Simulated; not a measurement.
The elements of this relaxed crystal are hidden behind letters.

```
lattice vectors (Å)
   5.8584   -1.8796    0.0000
   5.8584    1.8796    0.0000
  -0.7967    0.0000    4.8631
fractional positions
X 0.0000 0.0000 0.0000
X 0.0000 0.0000 0.5000
X 0.8039 0.8039 0.6742
X 0.1961 0.1961 0.3258
Z 0.8168 0.8168 0.1823
Z 0.1832 0.1832 0.8177
Z 0.5689 0.5689 0.2803
Z 0.4311 0.4311 0.7197
```

Theory: DFT PBE, scalar-relativistic, plane waves, PAW. Plane waves to 420 eV, a 10×10×8 mesh through Γ for the 8-atom cell and 0.10 eV Gaussian smearing; no spin polarisation.

```
Space group                                : C2/m (No. 12)
Conventional cell                          : a = 11.717 Å, b = 3.759 Å, c = 4.928 Å, β = 99.3°
Volume per atom                            : 13.39 Å³
Density                                    : 8.16 g/cm³
Energy over the elements                   : −0.21 eV/atom
Gap on the 10×10×8 mesh of the 8-atom cell : 0 eV (a metal)
```

Energies are uncorrected and count from the elements' standard states at the same level.

Question: X is a d-block element of period 4 and Z is a p-block element of period 4. Which elements are they?

Answer: X = Co, Z = Ge, so the formula is CoGe. Density times volume gives a mean mass of 8.16 × 13.39/1.6605 = 65.8 u per atom, and this set has 65.8 u. Among the elements that the hints allow, noble gases aside, only these give it. Co on a site of symmetry 2/m is surrounded by 6 Ge at 2.39–2.46 Å and 4 Co at 2.46–2.58 Å; around Co on a second site of symmetry 2/m lie 6 Ge at 2.37–2.44 Å and 4 Co at 2.46–2.58 Å; Ge on its first site is surrounded by 6 Co at 2.44–2.52 Å; 2 more sites not described.

Trial moments died out on the coarse mesh, so the last step has no spin; another magnetic start might hold. Symmetry constrained the relaxation, so the result can be a saddle point.

Wall times with 8 atoms in the input, where recorded: PBE single point, 36 s; PBE cell relaxation (2 runs), 1.7 to 2.2 min each. They ran on 4 threads of Arm Neoverse V1. Launch command: `dft run input.yaml --threads 4 --pin off --max-ram 8192MiB --backend cpu --events-out ev --progress --plain --runs-dir out`. Each time covers all that its run computed. The hosts were shared, and the program was a development build.
